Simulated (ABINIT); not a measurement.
Wanted: the native input for an ABINIT 10.8.3 (patched build) run.

```
Task                : band structure
Functional          : LDA
Potentials or basis : JTH PAW LDA v2.0
Cutoff              : 599 eV
k mesh              : 8 × 8 × 3
Occupations         : fermi-dirac, width 0.05 eV
Spin                : no spin polarisation
Fine-grid cutoff    : 1197.3 eV
```

GeS2:

```
Ge S
1.0
     3.48735    0.00000    0.00000
     0.00000    3.48735    0.00000
     0.00000    0.00000   11.38043
Ge S
2 4
Direct
  0.50000 0.50000 0.00000
  0.00000 0.00000 0.50000
  0.50000 0.00000 0.12346
  0.50000 0.00000 0.62346
  0.00000 0.50000 0.37654
  0.00000 0.50000 0.87654
```

Measurements of this composition are mostly on another form, of space group No. 14.

The input as run:

run.abi

```
ndtset 2

pp_dirpath "./"
pseudos "Ge.LDA_PW-JTH.xml, S.LDA_PW-JTH.xml"

acell 6.5901355503 6.5901355503 21.5058887184
rprim
     1.0000000000     0.0000000000     0.0000000000
     0.0000000000     1.0000000000     0.0000000000
     0.0000000000     0.0000000000     1.0000000000
ntypat 2
znucl 32 16
natom 6
typat 1 1 2 2 2 2
xred
     0.5000000000     0.5000000000     0.0000000000
     0.0000000000     0.0000000000     0.5000000000
     0.5000000000     0.0000000000     0.1234563400
     0.5000000000     0.0000000000     0.6234563400
     0.0000000000     0.5000000000     0.3765436600
     0.0000000000     0.5000000000     0.8765436600

ecut 22.0
pawecutdg 44.0

ixc 7

occopt 3
tsmear 0.05 eV

nstep 100

iomode 3
prtwf 0
prteig 0
prtebands 0
enunit 1
prtden1 1

kptopt1 1
ngkpt1 8 8 3
nshiftk1 1
shiftk1 0.0 0.0 0.0
nband1 32
tolvrs1 1.0e-9

iscf2 -2
getden2 1
nband2 38
nbdbuf2 4
tolwfr2 1.0e-11
kptopt2 -7
ndivsm2 5
prteig2 1
kptbounds2
     0.0000000000     0.0000000000     0.0000000000
     0.0000000000     0.5000000000     0.0000000000
     0.5000000000     0.5000000000     0.0000000000
     0.0000000000     0.0000000000     0.0000000000
     0.0000000000     0.0000000000     0.5000000000
     0.0000000000     0.5000000000     0.5000000000
     0.5000000000     0.5000000000     0.5000000000
     0.0000000000     0.0000000000     0.5000000000
```

Potentials or basis: JTH PAW LDA v2.0.

Command:

```console
$ abinit run.abi > log 2>&1
```

Results of the run:

```json
{"Pressure": "-2.0 GPa", "Largest force": "0.054 eV/Å", "Band gap on the k mesh": "0.89 eV, indirect (least direct gap 1.14 eV)", "Band gap along the path": "0.87 eV, indirect (least direct gap 1.14 eV)", "Valence electrons inside the program's atomic spheres": "Ge 12.43, 12.41; S 3.56"}
```

Run time: 10 min on 1 thread of Arm Neoverse V2, with other jobs on the host, peak memory 0.44 GiB.
